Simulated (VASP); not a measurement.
# LaH3 (Fm-3m) in VASP: further runs, part 2 of 2

VASP 6.6.1. The steps go on from the part before.

## Step 4: Single point, PBE

This run uses another cell than the first one, of 10.82 Å³/atom, 1.002 times its volume.

The input, INCAR:

```
SYSTEM = LaH3
ALGO     = Normal         ! electronic algorithm
EDIFF    = 1E-6           ! SCF threshold, eV
ENCUT    = 520            ! plane-wave cutoff, eV
GGA      = PE             ! functional
ISIF     = 2              ! what is computed and relaxed
ISMEAR   = 0              ! smearing method
LASPH    = .TRUE.         ! aspherical terms in the spheres
LCHARG   = .FALSE.        ! write CHGCAR
LREAL    = .FALSE.        ! projectors in reciprocal space
LWAVE    = .FALSE.        ! write WAVECAR
NBANDS   = 15             ! bands
NELM     = 100            ! most SCF steps
PREC     = Accurate       ! precision mode
SIGMA    = 0.1            ! smearing width, eV
```

The input, KPOINTS:

```
k-points
0
G
  6 6 6
  0 0 0
```

The input, POSCAR:

```
LaH3
1.0
    0.0000000000      2.7864794700      2.7864794700
    2.7864794700      0.0000000000      2.7864794700
    2.7864794700      2.7864794700      0.0000000000
La H
1 3
Direct
    0.0000000000      0.0000000000      0.0000000000
    0.5000000000      0.5000000000      0.5000000000
    0.7500000000      0.7500000000      0.7500000000
    0.2500000000      0.2500000000      0.2500000000
```

Potentials or basis: VASP PAW PBE potentials, release 64 (La, H).

Run with:

```bash
cat potpaw_PBE.64/La/POTCAR potpaw_PBE.64/H/POTCAR > POTCAR
mpirun -np 1 vasp_std > vasp.out
```

OUTCAR:

```text
SYSTEM = LaH3
   EDIFF = 1E-6
   ENCUT = 520
   GGA = PE
   ISIF = 2
   ISMEAR = 0
   LASPH = .TRUE.
   LREAL = .FALSE.
   NELM = 100
   PREC = Accurate

 ion  position               nearest neighbor table
   1  0.000  0.000  0.000-
   2  0.500  0.500  0.500-
   3  0.750  0.750  0.750-
   4  0.250  0.250  0.250-

  LATTYP: Found a face centered cubic cell.
 ALAT       =     5.5729589400

  Lattice vectors:

 A1 = (   0.0000000000,   2.7864794700,   2.7864794700)
 A2 = (   2.7864794700,   0.0000000000,   2.7864794700)
 A3 = (   2.7864794700,   2.7864794700,   0.0000000000)

Analysis of symmetry for initial positions (statically):
=====================================================================
 Subroutine PRICEL returns:
 Original cell was already a primitive cell.

 Routine SETGRP: Setting up the symmetry group for a
 face centered cubic supercell.

 Subroutine GETGRP returns: Found 48 space group operations
 (whereof 48 operations were pure point group operations)
 out of a pool of 48 trial point group operations.

The static configuration has the point symmetry O_h .

Analysis of symmetry for dynamics (positions and initial velocities):
=====================================================================
 Subroutine PRICEL returns:
 Original cell was already a primitive cell.

 Routine SETGRP: Setting up the symmetry group for a
 face centered cubic supercell.

 Subroutine GETGRP returns: Found 48 space group operations
 (whereof 48 operations were pure point group operations)
 out of a pool of 48 trial point group operations.

The dynamic configuration has the point symmetry O_h .

 Subroutine INISYM returns: Found 48 space group operations
 (whereof 48 operations are pure point group operations),
 and found     1 'primitive' translations

----------------------------------------------------------------------------------------

                                     Primitive cell

  volume of cell :      43.2711

  direct lattice vectors                    reciprocal lattice vectors
     0.000000000  2.786479470  2.786479470    -0.179437891  0.179437891  0.179437891
     2.786479470  0.000000000  2.786479470     0.179437891 -0.179437891  0.179437891
     2.786479470  2.786479470  0.000000000     0.179437891  0.179437891 -0.179437891

  length of vectors
     3.940677058  3.940677058  3.940677058     0.310795544  0.310795544  0.310795544

  position of ions in fractional coordinates (direct lattice)
     0.000000000  0.000000000  0.000000000
     0.500000000  0.500000000  0.500000000
     0.750000000  0.750000000  0.750000000
     0.250000000  0.250000000  0.250000000

  ion indices of the primitive-cell ions
   primitive index   ion index
                 1           1
                 2           2
                 3           3
                 4           4

----------------------------------------------------------------------------------------

 KPOINTS: k-points

Automatic generation of k-mesh.
 Grid dimensions read from file:
 generate k-points for:    6    6    6

 Generating k-lattice:
[... 36 lines left out ...]
   number of dos      NEDOS =    301   number of ions     NIONS =      4
   total plane-waves  NPLWV =  27000
   dimension x,y,z NGX =    30 NGY =   30 NGZ =   30
   dimension x,y,z NGXF=    60 NGYF=   60 NGZF=   60
   ions per type =               1   3
   NGX,Y,Z   is equivalent  to a cutoff of  12.66, 12.66, 12.66 a.u.
   NGXF,Y,Z  is equivalent  to a cutoff of  25.31, 25.31, 25.31 a.u.
 SYSTEM =  LaH3
   PREC   = accura    normal or accurate (medium, high low for compatibility)
   ISTART =      0    job   : 0-new  1-cont  2-samecut
   ICHARG =      2    charge: 1-file 2-atom 10-const
   ISPIN  =      1    spin polarized calculation?
   LNONCOLLINEAR =      F non collinear calculations
   LSORBIT =      F    spin-orbit coupling
   LASPH  =      T    aspherical Exc in radial PAW
   ENCUT  =  520.0 eV  38.22 Ry    6.18 a.u.   7.33  7.33  7.33*2*pi/ulx,y,z
   NELM   =    100;   NELMIN=  2; NELMDL= -5     # of ELM steps
   EDIFF  = 0.1E-05   stopping-criterion for ELM
   LREAL  =      F    real-space projection
   EDIFFG = 0.1E-04   stopping-criterion for IOM
   NSW    =      0    number of steps for IOM
   IBRION =     -1    ionic relax: 0-MD 1-quasi-New 2-CG
   NFREE  =      0    steps in history (QN), initial steepest desc. (CG)
   ISIF   =      2    stress and relaxation
   ISYM   =      2    0-nonsym 1-usesym 2-fastsym
   POTIM  = 0.5000    time-step for ionic-motion
   TEBEG  =    0.0;   TEEND  =   0.0 temperature during run
   PSTRESS=    0.0 pullay stress
   NELECT =      14.0000    total number of electrons
   NUPDOWN=      -1.0000    fix difference up-down
   EMIN   =  10.00;   EMAX   =-10.00  energy-range for DOS
   EFERMI =   0.00;   METHOD = LEGACY
   ISMEAR =     0;   SIGMA  =   0.10  broadening in eV -4-tet -1-fermi 0-gaus
   EFERMI_NEDOS =   21; number of points for ismear=-14 and -15
   IALGO  =     38    algorithm
   IMIX   =      4    mixing-type and parameters
     AMIX     =   0.40;   BMIX     =  1.00
     AMIX_MAG =   1.60;   BMIX_MAG =  1.00
  volume/ion in A,a.u.               =      10.82        73.00
  Fermi-wavevector in a.u.,A,eV,Ry     =   1.123876  2.123817 17.185476  1.263097
  Thomas-Fermi vector in A             =   2.260544
   LORBIT       =      0    0 simple, 1 ext, 2 COOP (PROOUT), +10 PAW based schemes
   GGA     = PE    functional components
   LHFCALC =     F    Hartree Fock is set to
   AEXX    =    0.0000 exact exchange contribution
   IVDW    =     0    specifies the selected vdW correction
   LEPSILON=     F    determine dielectric tensor
   LRPA    =     F    only Hartree local field effects (RPA)
 non-spin polarized calculation
 Gauss-broadening in eV      SIGMA  =   0.10
  energy-cutoff  :      520.00
  volume of cell :       43.27
 maximum number of plane-waves:      1211
 NGX is ok and might be reduce to    30
   NGX = 15   NGY = 15   NGZ = 15

 number of electron      13.9999998 magnetization

 Free energy of the ion-electron system (eV)
  ---------------------------------------------------
  ext. energy  EPLUGINS =         0.00000000
  ---------------------------------------------------
  free energy    TOTEN  =       -17.33411631 eV

  energy without entropy =      -17.33303109  energy(sigma->0) =      -17.33357370

 E-fermi :   7.8612     XC(G=0): -10.0108

 val. band max:        6.9934225935   @ k =   0.1667   0.0000   0.0000
 cond. band min:       7.9427229613   @ k =   0.5000   0.0000   0.0000
 fundamental gap:      0.9493003678
 Fermi energy:         7.8612033617

 k-point     1 :       0.0000    0.0000    0.0000
  band No.  band energies     occupation
      1     -25.6686      2.00000
      2      -8.9061      2.00000
      3      -8.9061      2.00000
      4      -8.9061      2.00000
      5      -0.2898      2.00000
      6       4.7086      2.00000
      7       8.0929      0.00105
      8       8.0929      0.00105
      9       8.0929      0.00105
     10       8.1102      0.00043
     11       8.9717      0.00000
     12       8.9717      0.00000
     13       8.9717      0.00000
     14       9.5560      0.00000
[... 257 lines left out ...]
      2      -9.8247      2.00000
      3      -9.4551      2.00000
      4      -9.2790      2.00000
      5       2.6993      2.00000
      6       2.8005      2.00000
      7       3.9244      2.00000
      8       8.4980      0.00000
      9       9.0712      0.00000
     10       9.1118      0.00000
     11       9.3646      0.00000
     12       9.3905      0.00000
     13       9.4018      0.00000
     14       9.5097      0.00000
     15      10.5209      0.00000

------------------------ aborting loop because EDIFF is reached ----------------------------------------

  FORCE on cell =-STRESS in cart. coord.  units (eV):
  Direction    XX          YY          ZZ          XY          YZ          ZX
  --------------------------------------------------------------------------------------
  -------------------------------------------------------------------------------------
  Total       -0.1169950     -0.1169950     -0.1169950      0.0000000     -0.0000000      0.0000000
  in kB       -4.3319179     -4.3319179     -4.3319179      0.0000000     -0.0000000      0.0000000
  external PRESSURE =      -4.3319179 kB  Pullay stress =       0.0000000 kB

 VOLUME and BASIS-vectors are now :
 -----------------------------------------------------------------------------
  energy-cutoff  :      520.00
  volume of cell :       43.27
      direct lattice vectors                 reciprocal lattice vectors
     0.000000000  2.786479470  2.786479470    -0.179437891  0.179437891  0.179437891
     2.786479470  0.000000000  2.786479470     0.179437891 -0.179437891  0.179437891
     2.786479470  2.786479470  0.000000000     0.179437891  0.179437891 -0.179437891

 POSITION                                       TOTAL-FORCE (eV/Angst)
 -----------------------------------------------------------------------------------
      0.00000      0.00000      0.00000         0.000000     -0.000000     -0.000000
      2.78648      2.78648      2.78648         0.000000     -0.000000     -0.000000
      4.17972      4.17972      4.17972        -0.000000      0.000000     -0.000000
      1.39324      1.39324      1.39324        -0.000000      0.000000      0.000000
 -----------------------------------------------------------------------------------
    total drift:                                0.000000     -0.000000     -0.000000

  FREE ENERGIE OF THE ION-ELECTRON SYSTEM (eV)
  ---------------------------------------------------
  free  energy   TOTEN  =       -17.3341163113 eV

  energy  without entropy=      -17.3330310890  energy(sigma->0) =      -17.33357370
```

It took 14 s on 1 thread of Intel Xeon Platinum 8488C (Sapphire Rapids), shared host; peak memory 0.18 GiB.

Results:

| Quantity | Value |
| --- | --- |
| Free energy | -17.3341 eV |
| Pressure | -0.4 GPa |
| Band gap on the k mesh | none (metal or under the smearing width) |

The run has no spin-orbit coupling, so splittings on La are missing.

## Step 5: Summary

| task | cell | k mesh | cutoff (eV) | gap on the mesh (eV) | pressure (GPa) |
| --- | --- | --- | --- | --- | --- |
| single point | Fm-3m, 10.79 Å³/atom | 14 × 14 × 14 | 520 | none | -0.3 |
| relaxation of cell and atoms | relaxed | 14 × 14 × 14 | 600 | none | -0.1 |
| single point | Fm-3m, 10.82 Å³/atom | 6 × 6 × 6 | 520 | none | -0.4 |

Alike in all rows: level PBE; potentials or basis VASP PAW PBE potentials, release 64 (La, H); no spin polarisation; smearing gaussian 0.1 eV.

Total energies depend on the potentials used, so only differences within one code and one set of settings carry meaning.
